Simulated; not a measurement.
## NbSiAs: pressure against volume

A database entry relaxed whole under r2SCAN (P4/nmm):

```
Nb Si As
1.0
     3.50380    0.00000    0.00000
     0.00000    3.50380    0.00000
     0.00000    0.00000    7.92024
Nb Si As
2 2 2
Cartesian
  1.7519 0.0000 2.0138
  0.0000 1.7519 5.9064
  0.0000 0.0000 0.0000
  1.7519 1.7519 0.0000
  1.7519 0.0000 4.8579
  0.0000 1.7519 3.0623
```

The cell was scaled uniformly, its shape held, and the atoms relaxed at each volume with plane-wave PAW DFT (r2SCAN, 500 eV, 10×10×5 Γ-centred mesh, fermi-dirac occupations of width 0.100 eV; no spin, no spin-orbit coupling). One row is withheld.

| volume (Å³/atom) | energy over the lowest (meV/atom) | pressure (GPa) |
| --- | --- | --- |
| 15.233 | 32.0 | 11.31 |
| 15.557 | ? | ? |
| 15.882 | 3.2 | 3.33 |
| 16.206 | 0.0 | -0.02 |
| 16.530 | 3.3 | -3.04 |
| 16.854 | 12.3 | -5.73 |
| 17.178 | 26.5 | -8.11 |

**Question.** Fit the pressures of the other rows to the third-order Birch-Murnaghan form.

**Answer.** With f = [(V₀/V)^(2/3) − 1]/2 and P = 3B₀f(1 + 2f)^(5/2)[1 + 3(B₀′ − 4)f/2], least squares gives V₀ = 16.20 Å³ an atom, B₀ = 159 GPa and B₀′ = 4.6; the rows miss the fit by 0.01 GPa. The slope of the energies differs from these pressures by 0.08 GPa, since they are taken to zero smearing while pressures follow the free energy.

**Question.** What does the withheld row hold?

**Answer.** The fit gives 7.09 GPa at 15.557 Å³; the run gave 7.10 GPa and 13.5 meV an atom.

Caveats: the shape of the cell was held, so B₀ is an upper bound where the axes differ in stiffness; 0 K, fixed nuclei; the symmetry was kept, and this need not be the phase that is stable at 0 K; one mesh for all volumes; pressure is positive in compression.

Timing: 8 timed runs behind this (inputs of 6 atoms) took 52 s to 1.8 min of wall time each (median 82 s), on 2 threads of Intel Xeon Platinum 8259CL (Skylake/Cascade Lake). Launch command: `dft run input.yaml --threads 2 --pin off --max-ram 5632MiB --backend cpu --events-out ev --progress --plain --runs-dir out`. The hosts were shared, so the times are rough. The program was a development build.
